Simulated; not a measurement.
Fe2C:

```
Fe C
1.0
     4.27100    0.00000    0.00000
     0.00000    4.72200    0.00000
     0.00000    0.00000    2.83500
Fe C
4 2
Cartesian
  3.2159 3.9724 1.4175
  1.0551 0.7496 1.4175
  3.1906 1.6114 0.0000
  1.0804 3.1106 0.0000
  2.1355 2.3610 1.4175
  0.0000 0.0000 0.0000
```

The cell comes from a database or a generator and needn't be the stable form of this composition.

| Quantity | Value |
| --- | --- |
| Program | unnamed code |
| Task | single point |
| Functional | PBE |
| Potentials or basis | built-in PAW |
| Cutoff | 420 eV (not typed: the program's choice for these potentials) |
| k mesh | 6 × 6 × 9 |
| Occupations | fermi-dirac, width 0.05 eV |
| Spin | collinear spin, ferromagnetic start |
| Starting moments | [3.0, 3.0, 3.0, 3.0, 0.0, 0.0] μB |

On this cell: pressure -2.0 GPa; largest force 0.061 eV/Å; net moment 6.51 μB per cell; site moments Fe +1.59; C -0.11 μB; band gap on the k mesh none (metal or under the smearing width).

The same run follows on a disturbed copy (atoms moved at random, drawn with an rms of 0.05 Å):

```xyz
6
Lattice="4.2710 0.0000 0.0000 0.0000 4.7220 0.0000 0.0000 0.0000 2.8350" Properties=species:S:1:pos:R:3 pbc="T T T"
Fe    3.1621    3.9322    1.4188
Fe    1.0582    0.7737    1.4099
Fe    3.1805    1.6300    0.0154
Fe    1.0897    3.0995    0.0175
C     2.1449    2.3694    1.4413
C    -0.0067    0.0239   -0.0363
```

Q: What does the disturbed cell give?

A: The energy (extrapolated to zero smearing) moves by +15.0 meV/atom; pressure -1.7 GPa; largest force 1.646 eV/Å; net moment 6.50 μB per cell; site moments Fe +1.60, +1.52, +1.59; C -0.11 μB; band gap on the k mesh none (metal or under the smearing width).

Forces on the atoms (eV/Å):
```
Fe   1.121  1.192 -0.176
Fe  -0.407 -0.475 -0.152
Fe   0.410 -0.381 -0.008
Fe  -0.629  0.429 -0.029
C   -0.358 -0.399 -0.116
C   -0.137 -0.366  0.481
```

Stress tensor (GPa, compression positive):
```
-1.39  0.87 -0.01
 0.87 -0.61 -0.08
-0.01 -0.08 -3.15
```

Of two timed runs behind this (PBE single point; inputs of 6 atoms), the shorter took 19 s of wall time and the longer 79 s, on 2 threads of Arm Neoverse V2. Launch command: `dft run input.yaml --threads 2 --pin off --max-ram 5120MiB --backend cpu --events-out ev --progress --plain --runs-dir out`. The hosts were shared, so the times are rough. The program was a development build.
